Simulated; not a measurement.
# ZrO₂: ⁹¹Zr nuclear quadrupole resonance

Cell: an entry of the Crystallography Open Database (COD).

Space group P2_1/c (No. 14); a = 5.1462, b = 5.2082, c = 5.3155 Å, β = 99.25°.

```csv
site,Wyckoff,site symmetry,x,y,z
Zr,4e,1,0.2754,0.0395,0.2083
O5,4e,1,0.0700,0.3317,0.3447
O9,4e,1,0.4496,0.7569,0.4792
```

One atom of each set is listed.

Level of theory: DFT, PBE, plane waves and PAW (field gradients read without the response of the frozen cores, which leaves them typically 4 to 6 % off), scalar-relativistic, 420 eV cutoff, Γ-centred 5×5×5 k-points, Fermi–Dirac smearing 0.02 eV.

⁹¹Zr: I = 5/2, Q = -176.0 mb (year-2017 value). Static lattice, zero field.

Problem. Predict the zero-field ⁹¹Zr lines of each site.

Solution. For I = 5/2 and η = 0 the lines are 3|C_Q|/20 and twice that; η pulls their ratio below 2.

```csv
site,atoms,V_zz (10²¹ V/m²),C_Q (MHz),η,line frequencies (MHz)
Zr,4,5.24,-22.3,0.22,"3.51, 6.63"
```

At this cell the PBE pressure is 5 GPa, so with PBE the cell would grow if it were relaxed. Without spin–orbit coupling (the program notes it for Zr) the gradients can shift by some per cent, and by up to a factor of two, as the program warns.

Run time: the run behind this (12 atoms in its input) took 16 s of wall time on one thread of Intel Xeon Platinum 8488C (Sapphire Rapids), with a peak memory of 0.59 GiB. The command was `dft run input.yaml --threads 1 --pin off --max-ram 3072MiB --backend cpu --events-out ev --progress --plain --runs-dir out`. The host was shared, and the program was a development build.
